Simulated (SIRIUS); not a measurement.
# InTe (Fm-3m) in SIRIUS: reference runs

Aim: a first look at InTe with PBEsol, on the cell as given.

Program: SIRIUS 7.10.0. These are calculated values, not measurements. Logs are shortened: lines on timing, memory, paths and dates and some standing lists are left out, and cuts for length are marked. The log counts tension as positive stress, the text compression.

**1. The crystal as given**

Symmetry: Fm-3m, No. 225, cubic system. Conventional cell: a = 6.160 Å, b = 6.160 Å, c = 6.160 Å, α = 90.00°, β = 90.00°, γ = 90.00°. Te (site symmetry m-3m) is surrounded by 6 In at 3.08 Å. In (site symmetry m-3m) has 6 Te at 3.08 Å as nearest neighbours.

**2. Single point, PBEsol**

sirius.json

```json
{
  "control": {
    "processing_unit": "cpu",
    "verbosity": 2,
    "num_bands_to_print": 23,
    "print_forces": true,
    "print_stress": true
  },
  "parameters": {
    "electronic_structure_method": "pseudopotential",
    "xc_functionals": ["XC_GGA_X_PBE_SOL", "XC_GGA_C_PBE_SOL"],
    "gk_cutoff": 9.0,
    "pw_cutoff": 18.0,
    "ngridk": [8, 8, 8],
    "shiftk": [0, 0, 0],
    "smearing": "fermi_dirac",
    "smearing_width": 0.0018374661,
    "num_bands": 23,
    "num_mag_dims": 0,
    "num_dft_iter": 100,
    "energy_tol": 1e-08,
    "density_tol": 1e-06
  },
  "iterative_solver": {
    "type": "davidson",
    "min_tolerance": 1e-09,
    "tolerance_scale": [0.1, 0.25]
  },
  "mixer": {
    "type": "anderson",
    "beta": 0.7,
    "max_history": 8
  },
  "settings": {
    "tol_ne": 1e-10,
    "pseudo_grid_cutoff": 6.5
  },
  "unit_cell": {
    "lattice_vectors": [
      [0.0, 0.707106781187, 0.707106781187],
      [0.707106781187, 0.0, 0.707106781187],
      [0.707106781187, 0.707106781187, 0.0]
    ],
    "lattice_vectors_scale": 8.231227049,
    "atom_coordinate_units": "lattice",
    "atom_types": ["Te", "In"],
    "atom_files": {
      "In": "In.json",
      "Te": "Te.json"
    },
    "atoms": {
      "Te": [
        [0.5, 0.5, 0.5]
      ],
      "In": [
        [0.0, 0.0, 0.0]
      ]
    }
  }
}
```

Potentials or basis: PseudoDojo 0.4.1 PBEsol standard (scalar relativistic).

Command:

```
> upf_to_json In.upf
> upf_to_json Te.upf
> OMP_NUM_THREADS=1 sirius.scf --input=sirius.json --output=out.json --task=0
```

What it wrote:

```text
[info] SIRIUS version : 7.10.0
[info] number of MPI ranks           : 1
[info] MPI grid                      : 1 1
[info] maximum number of OMP threads : 1
[fft] FFT context for density and potential
[fft] =====================================
[fft]   comm size                             : 1
[fft]   plane wave cutoff                     : 18
[fft]   grid size                             : 50 50 50   total : 125000
[fft]   grid limits                           : -24 25   -24 25   -24 25
[fft]   number of G-vectors within the cutoff : 19475
[fft]   local number of G-vectors             : 19475
[fft]   number of G-shells                    : 1038
[fft] FFT context for coarse grid
[fft] =====================================
[fft]   comm size                             : 1
[fft]   plane wave cutoff                     : 18
[fft]   grid size                             : 50 50 50   total : 125000
[fft]   grid limits                           : -24 25   -24 25   -24 25
[fft]   number of G-vectors within the cutoff : 19475
[fft]   local number of G-vectors             : 19475
[fft]   number of G-shells                    : 1038
[unit cell] lattice vectors
[unit cell]   a1 :       0.0000000000      5.8203564638      5.8203564638
[unit cell]   a2 :       5.8203564638      0.0000000000      5.8203564638
[unit cell]   a3 :       5.8203564638      5.8203564638      0.0000000000
[unit cell] reciprocal lattice vectors
[unit cell]   b1 :      -0.5397594929      0.5397594929      0.5397594929
[unit cell]   b2 :       0.5397594929     -0.5397594929      0.5397594929
[unit cell]   b3 :       0.5397594929      0.5397594929     -0.5397594929
[unit cell] unit cell volume :       394.34718615 [a.u.^3]
[unit cell] 1/sqrt(omega)    :         0.05035709
[unit cell] MT volume        :         0.00000000 ( 0.00%)
[unit cell] IT volume        :       394.34718615 (100.00%)
[unit cell] number of atom types : 2
[unit cell] type id : 0 symbol : Te mt_radius :  12.930000 num_atoms : 1
[unit cell] type id : 1 symbol : In mt_radius :  19.390000 num_atoms : 1
[unit cell] total number of atoms : 2
[unit cell] number of symmetry classes : 2
[unit cell] number of PAW atoms : 0
[unit cell] atom id  type id  class id             position                      vector_field
[unit cell] ------------------------------------------------------------------------------------------
[unit cell]      0        0        0      0.50000   0.50000   0.50000      0.00000   0.00000   0.00000
[unit cell]      1        1        1      0.00000   0.00000   0.00000      0.00000   0.00000   0.00000
[unit cell] atom id         position (Cartesian, a.u.)
[unit cell] ---------------------------------------------
[unit cell]      0       5.820356    5.820356    5.820356
[unit cell]      1       0.000000    0.000000    0.000000
[unit cell] class id : 0 atom id : 0
[unit cell] class id : 1 atom id : 1
[unit cell] minimum bond length:     5.820356
[unit cell] total number of pseudo wave-functions: 18
[sym] space group number   : 225
[sym] international symbol : Fm-3m
[sym] Hall symbol          : -F 4 2 3
[sym] space group transformation matrix :
[sym]   0.0000  0.5000  0.5000
[sym]   0.5000  0.0000  0.5000
[sym]   0.5000  0.5000  0.0000
[sym] space group origin shift :
[sym]   0.0000  0.0000 -0.0000
[sym] number of space group operations  : 48
[sym] number of magnetic group operations : 48
[... 196 lines left out ...]
[find] Hartree energy of density residual : 4.972356819664e-04
[find] | SCF iteration   2 out of 100|
[diagonalize] iterative solver tolerance (occupied, empty): 5.53604e-05 5.53604e-05
[diagonalize] average number of iterations: 3.13793
[... levels, occupations and energy terms ...]
[find] Total energy                   :    -170.99742100 (Ha),    -341.99484201 (Ry)
[find] Free energy (E-TS)             :    -170.99782354 (Ha),    -341.99564709 (Ry)
[find] band gap (eV)                  :       0.00000000
[find] Efermi                         :       0.37195852
[find] iteration : 2, RMS : 2.947926593307e-04, energy difference : -6.390487904184e-04
[find] Hartree energy of density residual : 1.676852129847e-05
[find] | SCF iteration   3 out of 100|
[diagonalize] iterative solver tolerance (occupied, empty): 1.38401e-05 1.38401e-05
[diagonalize] average number of iterations: 3.13793
[find] Total energy                   :    -170.99746499 (Ha),    -341.99492998 (Ry)
[find] Free energy (E-TS)             :    -170.99786327 (Ha),    -341.99572655 (Ry)
[find] band gap (eV)                  :       0.00000000
[find] Efermi                         :       0.37222700
[find] iteration : 3, RMS : 4.905738607176e-05, energy difference : -4.398473066658e-05
[find] Hartree energy of density residual : 2.139814177637e-07
[find] | SCF iteration   4 out of 100|
[diagonalize] iterative solver tolerance (occupied, empty): 3.46002e-06 3.46002e-06
[... 29 lines left out ...]
[find] Free energy (E-TS)             :    -170.99786985 (Ha),    -341.99573970 (Ry)
[find] band gap (eV)                  :       0.00000000
[find] Efermi                         :       0.37221253
[find] iteration : 7, RMS : 5.006337567661e-07, energy difference : -1.438337164927e-07
[find] Hartree energy of density residual : 8.723979440108e-12
[find] | SCF iteration   8 out of 100|
[diagonalize] iterative solver tolerance (occupied, empty): 1.35157e-08 1.35157e-08
[diagonalize] average number of iterations: 3.31034
[find] Total energy                   :    -170.99747127 (Ha),    -341.99494255 (Ry)
[find] Free energy (E-TS)             :    -170.99786989 (Ha),    -341.99573977 (Ry)
[find] band gap (eV)                  :       0.00000000
[find] Efermi                         :       0.37221151
[find] iteration : 8, RMS : 3.810407083193e-07, energy difference : -3.635480538833e-08
[find] Hartree energy of density residual : 4.961844666655e-12
[find] bands are converged : true
[find] iterative solver converged : false
[find] +------------------------------+
[find] | SCF iteration   9 out of 100|
[find] +------------------------------+
[diagonalize] iterative solver tolerance (occupied, empty): 3.37893e-09 3.37893e-09
[diagonalize] average number of iterations: 4.58621
[diagonalize] Lowest band energies
[diagonalize] ik:    0   -0.990727   -0.990727   -0.990636   -0.990636   -0.990636   -0.169668   -0.169668   -0.168856   -0.168856   -0.168856   -0.095882    0.285123    0.309564    0.309564    0.309564    0.565087    0.565087    0.565087    0.572516    0.572516    0.572516    0.633040    0.667305
[diagonalize] ik:    1   -0.990725   -0.990725   -0.990633   -0.990630   -0.990630   -0.169826   -0.169826   -0.168858   -0.168729   -0.168729   -0.091134    0.234291    0.310263    0.310263    0.353431    0.525456    0.530956    0.530956    0.576697    0.587403    0.587403    0.680806    0.710611
[diagonalize] ik:    2   -0.990722   -0.990722   -0.990627   -0.990617   -0.990617   -0.170261   -0.170261   -0.168879   -0.168369   -0.168369   -0.078028    0.175878    0.312708    0.312708    0.389120    0.484668    0.485442    0.485442    0.589625    0.622051    0.622051    0.772598    0.792700
[diagonalize] ik:    3   -0.990721   -0.990721   -0.990621   -0.990603   -0.990603   -0.170717   -0.170717   -0.168918   -0.167985   -0.167985   -0.061334    0.129896    0.316545    0.316545    0.404069    0.452386    0.452386    0.456913    0.636855    0.675664    0.675664    0.809323    0.837188
[diagonalize] ik:    4   -0.990721   -0.990721   -0.990618   -0.990597   -0.990597   -0.170908   -0.170908   -0.168938   -0.167823   -0.167823   -0.052610    0.111091    0.318707    0.318707    0.407864    0.440060    0.440060    0.446555    0.686625    0.730980    0.730980    0.752419    0.768273
[diagonalize] ...
[diagonalize] ik:   24   -0.990736   -0.990706   -0.990639   -0.990589   -0.990582   -0.174732   -0.169570   -0.169174   -0.167774   -0.167540   -0.042176    0.160093    0.239792    0.241062    0.323562    0.503142    0.521000    0.594693    0.615698    0.734912    0.760480    0.766063    0.801131
[diagonalize] ik:   25   -0.990734   -0.990706   -0.990626   -0.990597   -0.990577   -0.174741   -0.169939   -0.168857   -0.168051   -0.167409   -0.033873    0.152237    0.210347    0.238451    0.353925    0.484845    0.536366    0.594573    0.624793    0.680280    0.778511    0.799696    0.832159
[diagonalize] ik:   26   -0.990731   -0.990708   -0.990612   -0.990609   -0.990582   -0.173905   -0.170236   -0.168473   -0.168412   -0.167549   -0.037522    0.145429    0.213009    0.255348    0.377979    0.454548    0.556894    0.563724    0.638614    0.651947    0.736903    0.782970    0.861759
[diagonalize] ik:   27   -0.990741   -0.990701   -0.990641   -0.990584   -0.990572   -0.176022   -0.169429   -0.169252   -0.167646   -0.167277   -0.030015    0.182840    0.182859    0.233470    0.312486    0.496504    0.545458    0.633507    0.634502    0.727411    0.793705    0.818373    0.824861
[diagonalize] ik:   28   -0.990735   -0.990705   -0.990613   -0.990613   -0.990572   -0.174994   -0.170013   -0.168486   -0.168486   -0.167277   -0.030315    0.166066    0.205112    0.205112    0.381113    0.462886    0.562883    0.562883    0.668487    0.668487    0.808055    0.820670    0.842834
[find] Charges and magnetic moments
[find] --------------------------------------------------------------------------------
[find] total charge          : 29.000000
[find] Energy
[find] --------------------------------------------------------------------------------
[find] valence_eval_sum               :      -9.99879978
[find] <rho|V^{XC}>                   :     -26.55220125
[find] <rho|E^{XC}>                   :     -44.22166941
[find] <mag|B^{XC}>                   :       0.00000000
[find] <rho|V^{H}>                    :      80.32262127
[find] one-electron contribution      :     -63.76921980 (Ha),    -127.53843960 (Ry)
[find] hartree contribution           :      40.16131063
[find] xc contribution                :     -44.22166941
[find] ewald contribution             :    -103.16787625
[find] PAW contribution               :       0.00000000
[find] smearing (-TS)                 :      -0.00039861
[find] SCF correction                 :      -0.00001645
[find] Total energy                   :    -170.99747128 (Ha),    -341.99494256 (Ry)
[find] Free energy (E-TS)             :    -170.99786989 (Ha),    -341.99573978 (Ry)
[find] band gap (eV)                  :       0.00000000
[find] Efermi                         :       0.37221169
[find] iteration : 9, RMS : 1.082538933851e-07, energy difference : -5.189406238060e-09
[find] Hartree energy of density residual : 2.562510634156e-13
[find] bands are converged : true
[find] iterative solver converged : true
[find] converged after 10 SCF iterations!
[find] Charges and magnetic moments
[find] --------------------------------------------------------------------------------
[find] total charge          : 29.000000
[find] Energy
[find] --------------------------------------------------------------------------------
[find] valence_eval_sum               :      -9.99879978
[find] <rho|V^{XC}>                   :     -26.55220125
[find] <rho|E^{XC}>                   :     -44.22166941
[find] <mag|B^{XC}>                   :       0.00000000
[find] <rho|V^{H}>                    :      80.32262127
[find] one-electron contribution      :     -63.76921980 (Ha),    -127.53843960 (Ry)
[find] hartree contribution           :      40.16131063
[find] xc contribution                :     -44.22166941
[find] ewald contribution             :    -103.16787625
[find] PAW contribution               :       0.00000000
[find] smearing (-TS)                 :      -0.00039861
[find] SCF correction                 :      -0.00001645
[find] Total energy                   :    -170.99747128 (Ha),    -341.99494256 (Ry)
[find] Free energy (E-TS)             :    -170.99786989 (Ha),    -341.99573978 (Ry)
[find] band gap (eV)                  :       0.00000000
[find] Efermi                         :       0.37221169
[ground_state] === stress tensor components [kbar] ===
[ground_state] === stress_kin ===
[ground_state] -49097.773669   -0.000000    0.000000
[ground_state]    -0.000000-49097.773669    0.000000
[ground_state]     0.000000    0.000000-49097.773669
[ground_state] === stress_har ===
[ground_state] -9987.699837   -0.000000    0.000000
[ground_state]    -0.000000-9987.699837    0.000000
[ground_state]     0.000000    0.000000-9987.699837
[ground_state] === stress_ewald ===
[ground_state] 25656.776748    0.000000    0.000000
[ground_state]     0.00000025656.776748   -0.000000
[ground_state]     0.000000   -0.00000025656.776748
[ground_state] === stress_vloc ===
[ground_state]  1390.549508    0.000000   -0.000000
[ground_state]     0.000000 1390.549508   -0.000000
[ground_state]    -0.000000   -0.000000 1390.549508
[ground_state] === stress_xc ===
[ground_state] -13023.054533   -0.000000    0.000000
[ground_state]    -0.000000-13023.054533    0.000000
[ground_state]     0.000000    0.000000-13023.054533
[ground_state] === stress_core ===
[ground_state] 19715.491861    0.000000   -0.000000
[ground_state]     0.00000019715.491861   -0.000000
[ground_state]    -0.000000   -0.00000019715.491861
[ground_state] === stress_nonloc ===
[ground_state] 25343.656594    0.000000    0.000000
[ground_state]     0.00000025343.656594   -0.000000
[ground_state]     0.000000   -0.00000025343.656594
[ground_state] === stress_us_nl ===
[ground_state] 25343.656594    0.000000    0.000000
[ground_state]     0.00000025343.656594   -0.000000
[ground_state]     0.000000   -0.00000025343.656594
[ground_state] === stress_total ===
[ground_state]    -2.053328   -0.000000    0.000000
[ground_state]    -0.000000   -2.053328   -0.000000
[ground_state]     0.000000   -0.000000   -2.053328
[ground_state] ==== total Forces in Ha/bohr =====
[ground_state] atom:    0, force:       0.0000000      0.0000000      0.0000000
[... 14 lines left out ...]
[ground_state] atom:    0, force:       0.0000000      0.0000000      0.0000000
[ground_state] atom:    1, force:       0.0000000      0.0000000      0.0000000
[~DFT_ground_state] local op. applied: 16333
[~DFT_ground_state] evp. work count: 2857.81
[~DFT_ground_state] number of iterative solver steps: 1261
```

Wall time 63 s (1 thread of Arm Neoverse V2, shared host); peak memory 0.47 GiB.

Results:

- Free energy: -4653.0891 eV
- Pressure: 0.2 GPa
- Band gap on the k mesh: none (metal or under the smearing width)

Spin-orbit coupling is left out, which matters for the levels of Te.

**3. Single point, PBEsol**

Changes to sirius.json since step 2:

```diff
@@ -47,4 +47,4 @@
     "atom_files": {
-      "In": "In.json",
-      "Te": "Te.json"
+      "Te": "Te.json",
+      "In": "In.json"
     },
```

Potentials or basis: PseudoDojo 0.4.1 PBEsol standard (scalar relativistic).

Command:

```
> upf_to_json Te.upf
> upf_to_json In.upf
> OMP_NUM_THREADS=1 sirius.scf --input=sirius.json --output=out.json --task=0
```

Wall time 79 s (1 thread of Arm Neoverse V1, shared host); peak memory 0.47 GiB.

It converged, with:

* Free energy: -4653.0891 eV
* Pressure: 0.2 GPa
* Band gap on the k mesh: none (metal or under the smearing width)
